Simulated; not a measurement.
A run of the program is set up as follows.

File input.yaml:

```yaml
crystal:
  lattice:
    - [2.9351665953, 0.0, 0.0]
    - [-1.4675832977, 2.5419288359, 0.0]
    - [0.0, 0.0, 4.69690505]
  atoms:
    - { symbol: Au, position: [0.6666666667, 0.3333333333, 0.0] }
    - { symbol: Ag, position: [0.0, 0.0, 0.5] }
hamiltonian:
  xc: r2scan
  pseudopotentials: { kind: paw }
kpoints:
  mp_grid: { grid: [10, 10, 6] }
scf:
  occupations: { method: fermi_dirac, width: 0.05 }
output:
  forces: true
  stress: true
  eigenvalues: true
  write_density: true
  write_potential: true
  elf: true
  volumetric_format: npy
relax:
  f_tol: 0.01
  max_steps: 40
  cell: { stress_tol: 0.05, p_target: 10.0 }
```

Potentials or basis: built-in PAW.

The run is started by

```console
$ dft run input.yaml --threads 2 --pin off --max-ram 5632MiB --backend cpu --events-out ev --progress --plain --runs-dir out
```

Task: Estimate the relaxed volume.

Result: 16.34 Å³/atom.

Task: What does it give for the relaxed cell?

Result: a = 2.849 Å, b = 2.849 Å, c = 4.649 Å, α = 90.00°, β = 90.00°, γ = 120.00°.

Step by step:
```
step  energy change (eV)  largest force (eV/Å)  volume (Å³)
   1              0.0000                0.0000        35.04
   2              0.0435                0.0000        33.00
   3              0.0655                0.0000        32.61
   4              0.0617                0.0000        32.67
   5              0.0609                0.0000        32.68
   6              0.0620                0.0000        32.68
```

Caveat: the plane-wave basis is chosen anew once the cell has moved, so the energies of steps on either side of that aren't comparable; the PAW data sets come from PBE, with cores solved anew for the run's functional, which leaves a small shift of forces and pressure. The run has no spin-orbit coupling, so splittings on Au are missing.

Cost: the r2SCAN cell relaxation behind this (2 atoms in its input) took 37 s on 2 threads of Arm Neoverse V1, with a peak memory of 0.46 GiB. The host was shared, so the time is rough. The program was a development build.
